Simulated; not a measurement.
RuN: computed properties

The calculation used an electronic-structure code, DFT r2SCAN, scalar-relativistic, plane waves, PAW.

Settings: cutoff 500 eV, Γ-centred mesh 16×16×16 on the computed 2-atom cell, Gaussian smearing of 0.10 eV; no spin polarisation.

The structure is relaxed at this level of theory with its symmetry kept. Whether it is the stable form of this composition wasn't checked.

The structure is cubic, space group F-43m (No. 216). Conventional cell: a = 4.525 Å, b = 4.525 Å, c = 4.525 Å, α = 90.00°, β = 90.00°, γ = 90.00°. Ru (site symmetry -43m) has 4 N at 1.96 Å as nearest neighbours. N (site symmetry -43m) is surrounded by 4 Ru at 1.96 Å.

* Volume per atom: 11.59 Å³
* Formation energy from the elements' standard states (uncorrected): +0.170 eV/atom
* Generalised Kohn–Sham band gap: none (metal)
* Density of states at the Fermi level: 1.08 states/eV per cell
* Löwdin character within 0.5 eV of the Fermi level: Ru 4d 67 %, N 2p 24 %, unprojected 4 %
* Bulk modulus: 280 GPa
* Its pressure derivative: 4.5
* Bader charges (e): Ru (1 in the cell) 1.03, N (1 in the cell) -1.03

Spin polarisation was left out, and a magnetic state may lie lower.

A ferromagnetic start lost its moments in a first run, so spin was left out; other magnetic orders weren't tried.

Cost: 6 runs of about 2.2 core-minutes in all, on Arm Neoverse V2 (shared hosts).